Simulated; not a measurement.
This script drives the DFT code, driven from Python.

Script `smear_hftacn.py`:
```python
"""Smearing width test for HfTaCN."""

import dft as az

crystal = (
    az.Lattice.from_parameters(3.193914, 3.193914, 15.715993, alpha=90, beta=90, gamma=120)
    .space_group(160)
    .atom("Hf", [2 / 3, 1 / 3, 0.08041])
    .atom("Ta", [0.0, 0.0, 0.253661])
    .atom("C", [2 / 3, 1 / 3, 0.330859])
    .atom("N", [1 / 3, 2 / 3, 0.168403])
    .primitive()
)

calc = crystal.calculation().functional("LDA").pseudopotentials("paw").kpoints(8)

rows = []
for value in [0.25, 0.15, 0.1, 0.05, 0.025]:
    rep = calc.occupations("cold", width=value).run().report
    rows.append((value, rep["free_energy_ev"] / len(rep["lattice"]["sites"]), rep["n_iterations"], rep["n_kpoints"]))

print("  width (eV)   F/atom (eV)    iterations      k-points")
for row in rows:
    print(f"{str(row[0]):>12s}  {row[1]:12.5f}  {row[2]:12d}  {row[3]:12d}")

# differences from the last row
for row in rows[:-1]:
    shift = 1000 * (row[1] - rows[-1][1])
    print(f"{row[0]}: {shift:+.2f} meV/atom" + ("  (within 1 meV)" if abs(shift) < 1 else ""))
```

It is started by `python smear_hftacn.py`. How long does it take on 1 thread of AMD EPYC 7R43 64-Core Processor (Zen 3), on a shared host, and how much memory does it need?

It took about 27 s, with a peak of 0.44 GiB, for 5 runs of the engine.

Running `python smear_hftacn.py` prints:
```text
DeckWarning: basis.ecutwfc = 420 eV, auto-derived from the records' recommended cutoffs: set by Hf (normal level)
  width (eV)   F/atom (eV)    iterations      k-points
        0.25   -6445.31785             8            65
        0.15   -6445.31766             8            65
         0.1   -6445.31772             7            65
        0.05   -6445.31793             8            65
       0.025   -6445.31792             6            65
0.25: +0.07 meV/atom  (within 1 meV)
0.15: +0.26 meV/atom  (within 1 meV)
0.1: +0.20 meV/atom  (within 1 meV)
0.05: -0.01 meV/atom  (within 1 meV)
```
(Warnings from the package without file and line.)

Spin is left out of this run. For a metal this k-point mesh is coarse: on a finer one energies can move by several to tens of meV an atom and pressures by half a GPa or more, differences at one mesh by less. The narrowest width needs the finest mesh, so the last row is no converged reference. Spin-orbit coupling, which matters for elements this heavy, is left out. The structure comes from a database of computed cells and needn't be a stable or known phase.
